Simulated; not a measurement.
# Zone-centre modes in MgH₂O₂

Method: DFT PBE+D3(BJ), scalar-relativistic, plane waves, PAW. Cutoff 420 eV, Γ-centred 12×12×6 k-points, Gaussian smearing of 0.05 eV. No spin polarisation.

Reference structure (relaxed at this level; it needn't be the usual structure):

```
Mg H O
1.0
     3.15878    0.00000    0.00000
    -1.57939    2.73558    0.00000
     0.00000    0.00000    4.61037
Mg H O
1 2 2
Direct
  0.00000 0.00000 0.00000
  0.33333 0.66667 0.43593
  0.66667 0.33333 0.56407
  0.33333 0.66667 0.22577
  0.66667 0.33333 0.77423
```

Harmonic modes by finite displacements of 0.02 Å, without the LO–TO term.

Problem. At this geometry, is the structure stable against these modes?

Solution. Yes: no mode is imaginary beyond 10 cm⁻¹, and only the three translations lie near zero.

Problem. List the wavenumbers in cm⁻¹.

Solution. 0, 0, 0, 280, 280, 364, 364, 397, 397, 455, 472, 840, 840, 3668, 3720.

Cost: 1 run of about 1 core-minutes, on Intel Xeon Platinum 8259CL (Skylake/Cascade Lake) (shared hosts).